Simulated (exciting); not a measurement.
Input of an exciting sodium run:

run_exciting.py

```python
import subprocess
import xml.etree.ElementTree as ET
from ase.io import read
from ase.units import Bohr

atoms = read("LaS.cif")
rmt = {'La': 2.3, 'S': 1.9}  # bohr
tasks = """
<groundstate do="fromscratch" ngridk="6 6 6" rgkmax="6.8" gmaxvr="14" lmaxapw="10" lmaxmat="10" lmaxvr="8" stype="Gaussian" swidth="0.00099958" nempty="52" ValenceRelativity="iora*" epsengy="1e-05" epspot="1e-05" maxscl="60" outputlevel="normal">
  <libxc exchange="XC_GGA_X_AM05" correlation="XC_GGA_C_AM05"/>
  <spin spinorb="true"/>
</groundstate>
<properties>
  <bandstructure>
    <plot1d>
      <path steps="80">
        <point coord="0 0 0" label="G"/>
        <point coord="0.5 0 0.5" label="X"/>
        <point coord="0.5 0.25 0.75" label="W"/>
        <point coord="0.375 0.375 0.75" label="K"/>
        <point coord="0 0 0" label="G"/>
        <point coord="0.5 0.5 0.5" label="L"/>
        <point coord="0.625 0.25 0.625" label="U"/>
        <point coord="0.5 0.25 0.75" label="W"/>
        <point coord="0.5 0.5 0.5" label="L"/>
        <point coord="0.375 0.375 0.75" label="K" breakafter="true"/>
        <point coord="0.625 0.25 0.625" label="U"/>
        <point coord="0.5 0 0.5" label="X"/>
      </path>
    </plot1d>
  </bandstructure>
  <dos nwdos="300" winddos="-0.6 0.5" inttype="tetra" ngrdos="100" nsmdos="2" lmirep="true"/>
  <chargedensityplot>
    <plot3d>
      <box grid="21 21 21">
        <origin coord="0 0 0"/>
        <point coord="1 0 0"/>
        <point coord="0 1 0"/>
        <point coord="0 0 1"/>
      </box>
    </plot3d>
  </chargedensityplot>
  <elfplot>
    <plot3d>
      <box grid="21 21 21">
        <origin coord="0 0 0"/>
        <point coord="1 0 0"/>
        <point coord="0 1 0"/>
        <point coord="0 0 1"/>
      </box>
    </plot3d>
  </elfplot>
  <exccplot>
    <plot3d>
      <box grid="21 21 21">
        <origin coord="0 0 0"/>
        <point coord="1 0 0"/>
        <point coord="0 1 0"/>
        <point coord="0 0 1"/>
      </box>
    </plot3d>
  </exccplot>
</properties>
"""

root = ET.Element("input")
ET.SubElement(root, "title").text = "LaS"
structure = ET.SubElement(root, "structure", speciespath="./", tshift="false")
crystal = ET.SubElement(structure, "crystal", scale="1.0")
for vector in atoms.cell / Bohr:
    ET.SubElement(crystal, "basevect").text = " ".join(f"{x:.12f}" for x in vector)
symbols = atoms.get_chemical_symbols()
for element in dict.fromkeys(symbols):
    species = ET.SubElement(structure, "species", speciesfile=element + ".xml", rmt=str(rmt[element]))
    for symbol, position in zip(symbols, atoms.get_scaled_positions(wrap=False)):
        if symbol == element:
            ET.SubElement(species, "atom", coord=" ".join(f"{x:.12f}" for x in position))
root.extend(ET.fromstring("<tasks>" + tasks + "</tasks>"))
ET.indent(root)
ET.ElementTree(root).write("input.xml")
subprocess.run(["exciting_smp"], check=True)
```

Contents of LaS.cif:

```cif
data_LaS
_cell_length_a 4.13940310
_cell_length_b 4.13940310
_cell_length_c 4.13940310
_cell_angle_alpha 60.00000000
_cell_angle_beta 60.00000000
_cell_angle_gamma 60.00000000
_space_group_name_H-M_alt 'P1'
_space_group_name_Hall 'P 1'
_space_group_IT_number 1
loop_
_space_group_symop_operation_xyz
'x,y,z'
loop_
_atom_site_label
_atom_site_type_symbol
_atom_site_symmetry_multiplicity
_atom_site_Wyckoff_symbol
_atom_site_fract_x
_atom_site_fract_y
_atom_site_fract_z
_atom_site_occupancy
La1 La 1 a 0.0000000000 0.0000000000 0.0000000000 1
S1 S 1 a 0.5000000000 0.5000000000 0.5000000000 1
```

Potentials or basis: all-electron LAPW+lo, shipped species files, valence relativity iora*.

Run with:

```bash
$ OMP_NUM_THREADS=1 python run_exciting.py
```

Problem. What does it give for the band gap on the k mesh?

Solution. None (metal or under the smearing width).

Levels at the corners of the path, in eV from the Fermi level:
```tsv
point	band 14	band 15	band 16	band 17	band 18	band 19	band 20	band 21	band 22	band 23
Γ	-3.30	-3.30	-3.30	0.03	0.03	0.03	0.03	0.12	0.12	1.03
X	-3.45	-3.30	-3.30	-2.02	-2.02	1.62	1.62	1.76	1.76	1.91
W	-3.97	-3.75	-3.75	0.33	0.33	0.35	0.35	1.69	1.69	1.82
K	-4.13	-3.85	-3.85	-0.64	-0.64	1.38	1.38	1.59	1.59	1.78
Γ	-3.30	-3.30	-3.30	0.03	0.03	0.03	0.03	0.12	0.12	1.03
L	-4.87	-4.84	-4.84	1.04	1.04	1.49	1.49	1.52	1.52	1.85
U	-4.13	-3.85	-3.85	-0.64	-0.64	1.38	1.38	1.59	1.59	1.78
W	-3.97	-3.75	-3.75	0.33	0.33	0.35	0.35	1.69	1.69	1.82
L	-4.87	-4.84	-4.84	1.04	1.04	1.49	1.49	1.52	1.52	1.85
K	-4.13	-3.85	-3.85	-0.64	-0.64	1.38	1.38	1.59	1.59	1.78
U	-4.13	-3.85	-3.85	-0.64	-0.64	1.38	1.38	1.59	1.59	1.78
X	-3.45	-3.30	-3.30	-2.02	-2.02	1.62	1.62	1.76	1.76	1.91
```

Caveat: total energies with spin-orbit coupling aren't reliable in this program, so none is listed and the log's shouldn't be used.

The AM05 band structure with spin-orbit coupling behind this (2 atoms in its input) took 4.5 min of wall time on one thread of Arm Neoverse V1. The host was shared, so the time is rough.
